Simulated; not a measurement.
Set up this calculation, as the native input.

| Item | Value |
| --- | --- |
| Task | single point |
| Functional | PBE |
| Potentials or basis | all-electron LAPW, scalar-relativistic |
| Cutoff | 304 eV (chosen from the basis error) |
| Basis error allowed | 0.001 eV/atom |
| k mesh | 8 × 5 × 2 |
| Occupations | fermi-dirac, width 0.05 eV |
| Spin | no spin polarisation |

Te2W:

```
CELL_PARAMETERS angstrom
3.49600 0.00000 0.00000
0.00000 6.28200 0.00000
0.00000 0.00000 14.07000
ATOMIC_POSITIONS crystal
W 0.00138 0.89917 0.50078
W 0.49299 0.09836 0.00407
W 0.49523 0.54773 0.51328
W 0.99382 0.45828 0.01520
Te 0.51084 0.79535 0.36020
Te 0.99743 0.20225 0.86123
Te 0.00458 0.85244 0.11092
Te 0.49060 0.15726 0.60894
Te 0.49149 0.35077 0.15430
Te 0.00075 0.65159 0.65207
Te 0.00522 0.29975 0.40432
Te 0.50381 0.70699 0.90242
```

The cell isn't the ideal one: atoms moved at random, drawn with an rms of 0.05 Å.

These files were run (other wordings do the same):

input.yaml

```yaml
crystal:
  lattice:
    - [3.496, 0.0, 0.0]
    - [0.0, 6.282, 0.0]
    - [0.0, 0.0, 14.07]
  atoms:
    - { symbol: W, position: [0.001377, 0.899175, 0.500781] }
    - { symbol: W, position: [0.492993, 0.09836, 0.00407] }
    - { symbol: W, position: [0.495228, 0.547725, 0.513282] }
    - { symbol: W, position: [-0.006183, 0.458285, 0.015204] }
    - { symbol: Te, position: [0.510843, 0.795346, 0.360203] }
    - { symbol: Te, position: [-0.002574, 0.202247, 0.861228] }
    - { symbol: Te, position: [0.004576, 0.852443, 0.110921] }
    - { symbol: Te, position: [0.490595, 0.157264, 0.608935] }
    - { symbol: Te, position: [0.491489, 0.350768, 0.154296] }
    - { symbol: Te, position: [0.000751, 0.651589, 0.65207] }
    - { symbol: Te, position: [0.005219, 0.299751, 0.404322] }
    - { symbol: Te, position: [0.503814, 0.706987, 0.902418] }
kpoints:
  mp_grid: { grid: [8, 5, 2] }
scf:
  occupations: { method: fermi_dirac, width: 0.05 }
hamiltonian:
  xc: pbe
  pseudopotentials: { kind: all_electron, lapw: { basis_error: 0.001 } }
output:
  forces: true
  stress: true
  eigenvalues: true
  populations: true
```

Potentials or basis: all-electron LAPW, scalar-relativistic.

Run with:

```sh
$ dft run input.yaml --threads 8 --pin off --max-ram 20480MiB --backend cpu --events-out ev --progress --plain --runs-dir out
```

It gave:

```yaml
Pressure: 3.5 GPa
Largest_force: 1.387 eV/Å
Band_gap_on_the_k_mesh: none (metal or under the smearing width)
```

It took 8.5 min on 8 threads of Arm Neoverse V1, with other jobs on the host, peak memory 6.3 GiB.
